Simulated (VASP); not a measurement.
**InF3 under changes of volume**

One of the cells (14.512 Å³/atom); the others are scaled copies at fixed shape and fractional positions:

```
CELL_PARAMETERS angstrom
2.61476 1.50963 4.90190
-2.61476 1.50963 4.90190
0.00000 -3.01926 4.90190
ATOMIC_POSITIONS crystal
In 0.50000 0.50000 0.50000
In 0.00000 0.00000 0.00000
F 0.60745 0.89255 0.25000
F 0.10745 0.75000 0.39255
F 0.75000 0.39255 0.10745
F 0.39255 0.10745 0.75000
F 0.25000 0.60745 0.89255
F 0.89255 0.25000 0.60745
```

The cell comes from a database or a generator and needn't be the stable form of this composition.

- Program: VASP 6.6.1
- Functional: r2SCAN
- Potentials or basis: VASP PAW PBE potentials, release 64 (In_d, F)
- Cutoff: 520 eV
- k mesh: 6 × 6 × 6
- Occupations: gaussian, width 0.02 eV
- Spin: no spin polarisation

```csv
volume (Å³/atom),energy over the lowest point (meV/atom),pressure (GPa),gap on the mesh (eV),largest force (eV/Å)
13.932,11.00,5.4,5.35,0.283
14.222,3.12,2.6,5.22,0.133
14.512,0.00,0.1,5.07,0.004
14.802,?,?,?,?
15.092,6.19,-4.1,4.77,0.245
```

What does the run at 14.802 Å³/atom give?

Energy over the lowest point 1.17 meV/atom; pressure -2.1 GPa; gap on the mesh 4.92 eV; largest force 0.130 eV/Å.

Worked out: A Birch-Murnaghan fit of order 2 (a polynomial in V^(-2/3)) to the other rows has its minimum at 14.57 Å³/atom with B0 = V·E''(V) = 116 GPa at fixed shape and positions, which overstates the stiffness. It gives 1.15 meV/atom at 14.802 Å³/atom, against the run's 1.17, and -dE/dV = -1.7 GPa, against -2.1. A straight line through the other rows of the gap, of slope -7.31 eV per unit of ln V, gives 4.92 eV, against the run's 4.92.

Energies are extrapolated to zero smearing.

Caveats: the PAW data sets were made with another functional, which shifts forces and pressure a little; spin-orbit coupling is left out, which moves the levels of the heavy elements.

A mesh can miss the band edges.

Run times: 5 timed runs behind this (r2SCAN equation of state; inputs of 8 atoms) needed 2 to 2.6 min of wall time each (median 2.4 min), on 4 MPI ranks of Intel Xeon 6975P-C (Granite Rapids). Launch command: `mpirun -np 4 vasp_std > vasp.out`. The hosts were shared with other jobs.
